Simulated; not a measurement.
## BaB2Ir2 (I4/mmm)

Method: DFT PBEsol, scalar-relativistic, plane waves, PAW.

Cutoff 420 eV; k points 12×12×12 on the computed 5-atom cell (Γ-centred); Gaussian smearing, width 0.10 eV; no spin polarisation.

The structure is relaxed at this level of theory with its symmetry kept. Whether it is the stable form of this composition wasn't checked.

```yaml
crystal:
  lattice:
    - [-1.95617, 1.95617, 5.63867]
    - [1.95617, -1.95617, 5.63867]
    - [1.95617, 1.95617, -5.63867]
  atoms:
    - { symbol: Ba, position: [0.00000, 0.00000, 0.00000] }
    - { symbol: B, position: [0.32005, 0.32005, 0.00000] }
    - { symbol: B, position: [0.67995, 0.67995, 0.00000] }
    - { symbol: Ir, position: [0.75000, 0.25000, 0.50000] }
    - { symbol: Ir, position: [0.25000, 0.75000, 0.50000] }
```

| Quantity | Value |
| --- | --- |
| Space group | I4/mmm (No. 139) |
| Volume per atom | 17.26 Å³ |
| Formation energy from the elements' standard states (uncorrected) | -0.494 eV/atom |
| Kohn–Sham band gap | none (metal) |
| Density of states at the Fermi level | 1.34 states/eV per cell |
| Löwdin character within 0.5 eV of the Fermi level | B 2p 35 %, Ir 5d 33 %, unprojected 18 % |
| Bulk modulus | 97 GPa |
| Its pressure derivative | 3.9 |
| Bader charges (e) | Ba (1 in the cell) 1.22, B (2 in the cell) -0.02, Ir (2 in the cell) -0.59 |

Spin-orbit coupling is left out, which matters for the bands of heavy elements.

Cost: 6 runs of about 15 core-minutes in all, on Arm Neoverse V1 (shared hosts).